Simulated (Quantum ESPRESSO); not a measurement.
# Grüneisen parameters and expansion of PbSe (Fm-3m), part 3 of 7

Which modes of PbSe drive its thermal expansion?

What experiment has found for this phase:
- heat capacity C_P per formula unit 50 J/mol/K near room temperature (given in “The role of ionized impurity scattering on the thermoelectric performances of rock salt AgPbmSnSe2+m”, 2016, arxiv:1604.03822)

Quantum ESPRESSO 7.5; DFT LDA, scalar-relativistic, plane waves, GBRV ultrasoft pseudopotentials.

So far. Step 2 (Probe on a coarse mesh): The start is under -2.3 GPa at this level and looks like an insulator or semiconductor on this mesh. Step 3 (Finding the static equilibrium): After the last step pw.x solved the final cell once more on a basis chosen for it, which moves the energy without moving the atoms.

## (4) Ground state at this cell

A tight ground state at this cell gives the energy of this member; its pressure is the stress at this cutoff, which can carry an offset from the finite basis.

Contents of scf.in:

```
&control
   calculation = 'scf'
   prefix = 'x'
   outdir = './tmp'
   pseudo_dir = './pseudo'
   tprnfor = .true.
   tstress = .true.
/
&system
   ibrav = 0
   nat = 2
   ntyp = 2
   ecutwfc = 30.0
   ecutrho = 180.0
   occupations = 'smearing'
   smearing = 'gaussian'
   degauss = 0.002
/
&electrons
   conv_thr = 1.0d-12
   mixing_beta = 0.7
   electron_maxstep = 100
/
ATOMIC_SPECIES
 Pb    207.2000  Pb.upf
 Se     78.9710  Se.upf
CELL_PARAMETERS angstrom
     0.000000000    3.017814112    3.017814112
     3.017814112    0.000000000    3.017814112
     3.017814112    3.017814112    0.000000000
ATOMIC_POSITIONS crystal
 Pb     0.000000000   0.000000000   0.000000000
 Se     0.500000000   0.500000000   0.500000000
K_POINTS automatic
 10 10 10 0 0 0
```

On the command line:

```console
> OMP_NUM_THREADS=1 mpirun -n 8 pw.x -nk 8 -in scf.in > scf.out
```

The program printed:

```text
[banner, memory and clock lines left out]
Program PWSCF v.7.5

     Message from routine setup:
     using ibrav=0 with symmetry is DISCOURAGED, use correct ibrav instead

     G-vector sticks info

     bravais-lattice index     =            0
     lattice parameter (alat)  =       8.0650  a.u.
     unit-cell volume          =     370.9403 (a.u.)^3
     number of atoms/cell      =            2
     number of atomic types    =            2
     number of electrons       =        20.00
     number of Kohn-Sham states=           14
     kinetic-energy cutoff     =      30.0000  Ry
     charge density cutoff     =     180.0000  Ry
     scf convergence threshold =      1.0E-12
     mixing beta               =       0.7000
     number of iterations used =            8  plain     mixing
     Exchange-correlation= SLA  PZ   NOGX NOGC
                           (   1   1   0   0   0   0   0)

     celldm(1)=   8.065037  celldm(2)=   0.000000  celldm(3)=   0.000000
     celldm(4)=   0.000000  celldm(5)=   0.000000  celldm(6)=   0.000000

     crystal axes: (cart. coord. in units of alat)
               a(1) = (   0.000000   0.707107   0.707107 )
               a(2) = (   0.707107   0.000000   0.707107 )
               a(3) = (   0.707107   0.707107   0.000000 )

     reciprocal axes: (cart. coord. in units 2 pi/alat)
               b(1) = ( -0.707107  0.707107  0.707107 )
               b(2) = (  0.707107 -0.707107  0.707107 )
               b(3) = (  0.707107  0.707107 -0.707107 )

     PseudoPot. # 1 for Pb read from file:
     ./pseudo/Pb.upf
     Pseudo is Ultrasoft + core correction, Zval = 14.0
     Using radial grid of  899 points,  6 beta functions with:
                l(1) =   0
                l(2) =   0
                l(3) =   1
                l(4) =   1
                l(5) =   2
                l(6) =   2
     Q(r) pseudized with  6 coefficients,  rinner =    1.000   1.000   1.000
                                                       1.000   1.000

     PseudoPot. # 2 for Se read from file:
     ./pseudo/Se.upf
     Pseudo is Ultrasoft + core correction, Zval =  6.0
     Using radial grid of  877 points,  6 beta functions with:
                l(1) =   0
                l(2) =   0
                l(3) =   1
                l(4) =   1
                l(5) =   2
                l(6) =   2
     Q(r) pseudized with  8 coefficients,  rinner =    1.300   1.300   1.300
                                                       1.300   1.300

     atomic species   valence    mass     pseudopotential
     Pb               14.00   207.20000     Pb( 1.00)
     Se                6.00    78.97100     Se( 1.00)

     48 Sym. Ops., with inversion, found

   Cartesian axes

     site n.     atom                  positions (alat units)
         1        Pb     tau(   1) = (   0.0000000   0.0000000   0.0000000  )
         2        Se     tau(   2) = (   0.7071068   0.7071068   0.7071068  )

     number of k points=    47  Gaussian smearing, width (Ry)=  0.0020
                       cart. coord. in units 2pi/alat
        k(    1) = (   0.0000000   0.0000000   0.0000000), wk =   0.0020000
        k(    2) = (   0.0707107   0.0707107  -0.0707107), wk =   0.0160000
        k(    3) = (   0.1414214   0.1414214  -0.1414214), wk =   0.0160000
        k(    4) = (   0.2121320   0.2121320  -0.2121320), wk =   0.0160000
        k(    5) = (   0.2828427   0.2828427  -0.2828427), wk =   0.0160000
        k(    6) = (  -0.3535534  -0.3535534   0.3535534), wk =   0.0080000
        k(    7) = (   0.1414214  -0.0000000   0.0000000), wk =   0.0120000
        k(    8) = (   0.2121320   0.0707107  -0.0707107), wk =   0.0480000
        k(    9) = (   0.2828427   0.1414214  -0.1414214), wk =   0.0480000
        k(   10) = (   0.3535534   0.2121320  -0.2121320), wk =   0.0480000
        k(   11) = (  -0.2828427  -0.4242641   0.4242641), wk =   0.0480000
        k(   12) = (  -0.2121320  -0.3535534   0.3535534), wk =   0.0480000
        k(   13) = (  -0.1414214  -0.2828427   0.2828427), wk =   0.0480000
        k(   14) = (  -0.0707107  -0.2121320   0.2121320), wk =   0.0480000
        k(   15) = (   0.0000000  -0.1414214   0.1414214), wk =   0.0240000
        k(   16) = (   0.2828427  -0.0000000   0.0000000), wk =   0.0120000
[...]
k(   40) = (   0.0000000  -0.2828427   0.4242641), wk =   0.0480000
        k(   41) = (  -0.1414214  -0.5656854   0.7071068), wk =   0.0480000
        k(   42) = (  -0.0707107  -0.4949747   0.6363961), wk =   0.0960000
        k(   43) = (   0.0000000  -0.4242641   0.5656854), wk =   0.0480000
        k(   44) = (  -0.7071068   0.1414214   0.0000000), wk =   0.0240000
        k(   45) = (  -0.1414214  -0.4242641   0.7071068), wk =   0.0480000
        k(   46) = (  -0.0707107  -0.3535534   0.6363961), wk =   0.0480000
        k(   47) = (  -0.7071068   0.2828427   0.0000000), wk =   0.0240000

     Dense  grid:    15089 G-vectors     FFT dimensions: (  36,  36,  36)

     Smooth grid:     8291 G-vectors     FFT dimensions: (  30,  30,  30)

     Check: negative core charge=   -0.000003

     Initial potential from superposition of free atoms

     starting charge      19.9981, renormalised to      20.0000

     negative rho (up, down):  1.781E-02 0.000E+00
     Starting wfcs are   13 randomized atomic wfcs +    1 random wfcs

     per-process dynamical memory:    20.7 Mb

     Self-consistent Calculation

     iteration #  1     ecut=    30.00 Ry     beta= 0.70
     Davidson diagonalization with overlap
     ethr =  1.00E-02,  avg # of iterations =  3.6

     Threshold (ethr) on eigenvalues was too large:
     Diagonalizing with lowered threshold

     Davidson diagonalization with overlap
     ethr =  3.20E-04,  avg # of iterations =  1.1

     negative rho (up, down):  1.686E-02 0.000E+00

     total energy              =    -207.26824759 Ry
     estimated scf accuracy    <       0.06278516 Ry

     iteration #  2     ecut=    30.00 Ry     beta= 0.70
     Davidson diagonalization with overlap
     ethr =  3.14E-04,  avg # of iterations =  2.1

     negative rho (up, down):  1.731E-02 0.000E+00

     total energy              =    -207.28436377 Ry
     estimated scf accuracy    <       0.04353726 Ry

     iteration #  3     ecut=    30.00 Ry     beta= 0.70
     Davidson diagonalization with overlap
     ethr =  2.18E-04,  avg # of iterations =  2.1

     negative rho (up, down):  1.725E-02 0.000E+00

     total energy              =    -207.29403509 Ry
     estimated scf accuracy    <       0.00031136 Ry

     iteration #  4     ecut=    30.00 Ry     beta= 0.70
[...]
-8.2974  -8.2974  -8.2945  -8.2945  -8.2945  -5.4917   2.1293   6.4582
     6.4582   6.4582  13.1962  13.1962  13.1962  14.9258

          k = 0.0707 0.0707-0.0707 (  1007 PWs)   bands (ev):

    -8.3000  -8.3000  -8.2941  -8.2911  -8.2911  -5.4093   1.8358   6.4874
     6.4874   6.6671  12.3977  12.7036  12.7036  14.7473

          k = 0.1414 0.1414-0.1414 (  1007 PWs)   bands (ev):

    -8.3075  -8.3075  -8.2933  -8.2812  -8.2812  -5.1736   1.1344   6.5745
     6.5745   7.1244  11.1316  11.7704  11.7704  14.7218

          k = 0.2121 0.2121-0.2121 (  1023 PWs)   bands (ev):

    -8.3169  -8.3169  -8.2927  -8.2689  -8.2689  -4.8275   0.3184   6.7097
     6.7097   7.6040  10.0314  10.8877  10.8877  15.2022

          k = 0.2828 0.2828-0.2828 (  1032 PWs)   bands (ev):

    -8.3245  -8.3245  -8.2923  -8.2588  -8.2588  -4.4760  -0.3607   6.8523
     6.8523   8.0533   9.1794  10.2578  10.2578  16.0295

          k =-0.3536-0.3536 0.3536 (  1056 PWs)   bands (ev):

    -8.3274  -8.3274  -8.2923  -8.2550  -8.2550  -4.3139  -0.6389   6.9184
     6.9184   8.5250   8.5656  10.0239  10.0239  16.0109

          k = 0.1414-0.0000 0.0000 (  1006 PWs)   bands (ev):

    -8.3054  -8.2967  -8.2953  -8.2896  -8.2896  -5.3806   1.7803   6.3004
     6.3004   7.0665  11.5863  13.0545  13.0545  14.1647

          k = 0.2121 0.0707-0.0707 (  1016 PWs)   bands (ev):

    -8.3160  -8.2982  -8.2971  -8.2834  -8.2800  -5.1928   1.2960   6.2002
     6.2616   7.5179  10.5368  12.4501  12.6379  14.0819

          k = 0.2828 0.1414-0.1414 (  1024 PWs)   bands (ev):

    -8.3278  -8.3062  -8.2947  -8.2753  -8.2674  -4.8783   0.5832   6.2184
     6.3499   7.6921   9.8574  11.6227  11.8629  14.4308

          k = 0.3536 0.2121-0.2121 (  1028 PWs)   bands (ev):

    -8.3364  -8.3152  -8.2918  -8.2669  -8.2575  -4.5182  -0.1114   6.3630
     6.3878   7.5993   9.5932  11.0709  11.0914  15.2053

          k =-0.2828-0.4243 0.4243 (  1029 PWs)   bands (ev):

    -8.3388  -8.3219  -8.2900  -8.2607  -8.2541  -4.2764  -0.5266   6.2203
     6.6059   7.6850   9.3539  10.4951  11.0034  16.0365

          k =-0.2121-0.3536 0.3536 (  1030 PWs)   bands (ev):

    -8.3341  -8.3238  -8.2897  -8.2593  -8.2584  -4.3320  -0.4440   5.9794
     6.8582   8.0045   9.1043  10.2009  11.3343  16.0345

          k =-0.1414-0.2828 0.2828 (  1030 PWs)   bands (ev):

    -8.3238  -8.3204  -8.2908  -8.2685  -8.2637  -4.6383   0.0805   5.8478
     6.9801   8.0735   9.3261  10.3386  11.8500  15.4298

          k =-0.0707-0.2121 0.2121 (  1019 PWs)   bands (ev):

    -8.3133  -8.3118  -8.2928  -8.2804  -8.2724  -4.9971   0.7926   5.8930
     6.9076   7.6791  10.1893  10.9299  12.3872  14.9823

          k = 0.0000-0.1414 0.1414 (  1005 PWs)   bands (ev):

    -8.3056  -8.3026  -8.2943  -8.2889  -8.2827  -5.2744   1.4503   6.1287
     6.7124   7.1288  11.3415  11.8191  12.7985  14.8148

          k = 0.2828-0.0000 0.0000 (  1010 PWs)   bands (ev):

    -8.3357  -8.3023  -8.2895  -8.2765  -8.2765  -5.0530   1.1826   5.9083
     5.9083   7.4855  10.2742  13.0936  13.0936  13.2238

          k = 0.3536 0.0707-0.0707 (  1021 PWs)   bands (ev):

[...]
k = 0.4243 0.1414-0.1414 (  1032 PWs)   bands (ev):

[...]
k =-0.2121-0.4950 0.4950 (  1031 PWs)   bands (ev):

[...]
k =-0.1414-0.4243 0.4243 (  1032 PWs)   bands (ev):

[...]
k =-0.0707-0.3536 0.3536 (  1030 PWs)   bands (ev):

[...]
k = 0.0000-0.2828 0.2828 (  1023 PWs)   bands (ev):

[...]
k = 0.4243 0.0000-0.0000 (  1022 PWs)   bands (ev):

[...]
k = 0.4950 0.0707-0.0707 (  1033 PWs)   bands (ev):

[...]
k =-0.1414-0.5657 0.5657 (  1030 PWs)   bands (ev):

[...]
k =-0.0707-0.4950 0.4950 (  1035 PWs)   bands (ev):

[...]
k =-0.0000-0.4243 0.4243 (  1021 PWs)   bands (ev):

[...]
k = 0.5657-0.0000 0.0000 (  1030 PWs)   bands (ev):

[...]
k =-0.0707-0.6364 0.6364 (  1031 PWs)   bands (ev):

[...]
k = 0.0000-0.5657 0.5657 (  1029 PWs)   bands (ev):

[...]
k =-0.7071 0.0000 0.0000 (  1034 PWs)   bands (ev):

[...]
k = 0.2828 0.1414 0.0000 (  1024 PWs)   bands (ev):

[...]
k = 0.3536 0.2121-0.0707 (  1032 PWs)   bands (ev):

[...]
k =-0.2828-0.4243 0.5657 (  1030 PWs)   bands (ev):

[...]
k =-0.2121-0.3536 0.4950 (  1036 PWs)   bands (ev):

[...]
k = 0.4243 0.1414-0.0000 (  1036 PWs)   bands (ev):

[...]
k =-0.2121-0.4950 0.6364 (  1035 PWs)   bands (ev):

[...]
k =-0.1414-0.4243 0.5657 (  1037 PWs)   bands (ev):

[...]
k =-0.0707-0.3536 0.4950 (  1034 PWs)   bands (ev):

[...]
k = 0.0000-0.2828 0.4243 (  1031 PWs)   bands (ev):

    -8.3624  -8.3092  -8.2885  -8.2661  -8.2605  -4.3201   0.0532   4.7315
[...]
k =-0.1414-0.5657 0.7071 (  1032 PWs)   bands (ev):

    -8.4288  -8.3084  -8.2845  -8.2510  -8.2457  -4.0504   0.4996   4.0543
[...]
k =-0.0707-0.4950 0.6364 (  1026 PWs)   bands (ev):

    -8.4268  -8.3006  -8.2908  -8.2573  -8.2430  -3.9007   0.3049   3.6869
[...]
k = 0.0000-0.4243 0.5657 (  1036 PWs)   bands (ev):

    -8.4076  -8.3005  -8.2873  -8.2681  -8.2462  -3.9072   0.0618   3.8137
     4.9428   7.0728  10.6828  12.6836  13.6476  15.1856

          k =-0.7071 0.1414 0.0000 (  1030 PWs)   bands (ev):

    -8.4500  -8.3103  -8.2813  -8.2479  -8.2401  -3.8601   0.6385   3.2842
     4.7708   5.7314  12.2881  12.8619  14.3971  14.5003

          k =-0.1414-0.4243 0.7071 (  1031 PWs)   bands (ev):

    -8.4047  -8.3002  -8.2907  -8.2666  -8.2459  -3.9789   0.1133   4.3655
     4.4084   7.3351  10.4465  12.9819  13.1530  15.4204

          k =-0.0707-0.3536 0.6364 (  1036 PWs)   bands (ev):

    -8.4091  -8.3014  -8.2796  -8.2783  -8.2430  -3.8894   0.0996   4.1221
     4.2191   7.6419  10.1439  13.2179  13.3517  16.0196

          k =-0.7071 0.2828 0.0000 (  1032 PWs)   bands (ev):

    -8.4232  -8.2955  -8.2917  -8.2679  -8.2401  -3.8439   0.2702   3.6774
     4.2340   7.2427  10.7466  13.0107  13.7865  15.5026

     the Fermi energy is     8.5453 ev

!    total energy              =    -207.29414540 Ry
     estimated scf accuracy    <          5.3E-13 Ry
     smearing contrib. (-TS)   =      -0.00000517 Ry
     internal energy E=F+TS    =    -207.29414023 Ry

     The total energy is F=E-TS. E is the sum of the following terms:
     one-electron contribution =     -37.46604977 Ry
     hartree contribution      =      31.92143628 Ry
     xc contribution           =     -92.43884535 Ry
     ewald contribution        =    -109.31068138 Ry

     convergence has been achieved in  15 iterations

     negative rho (up, down):  1.744E-02 0.000E+00

     Forces acting on atoms (cartesian axes, Ry/au):

     atom    1 type  1   force =     0.00000000   -0.00000000    0.00000000
     atom    2 type  2   force =    -0.00000000   -0.00000000    0.00000000

     Total force =     0.000000     Total SCF correction =     0.000000

     Computing stress (Cartesian axis) and pressure

     negative rho (up, down):  1.744E-02 0.000E+00
          total   stress  (Ry/bohr**3)                   (kbar)     P=        0.16
   0.00000106   0.00000000  -0.00000000            0.16        0.00       -0.00
   0.00000000   0.00000106   0.00000000            0.00        0.16        0.00
  -0.00000000   0.00000000   0.00000106           -0.00        0.00        0.16

     XML data file, charge density, pseudopotentials, collected wavefunctions
```

The job ended after 3.5 s (8 MPI ranks of Arm Neoverse V2, shared host; 28 s of CPU time).

On a basis chosen for the relaxed cell the pressure is 0.016 GPa, small enough for phonons.

(Part 3 of 7 ends here.)

[Logs are printed without paths, hosts, clocks, repeated set-up lines and the standing remarks that a program may print on its own settings, such as how far it seeks lower states.]

[Hosts, paths, dates, database ids (printed as entryN), source tags and the programs' standing remarks are cut or masked in the printed files.]

[A step with changed settings may run another functional than the one named; its input shows which.]

[Of the runs on displaced cells, only some may be shown.]
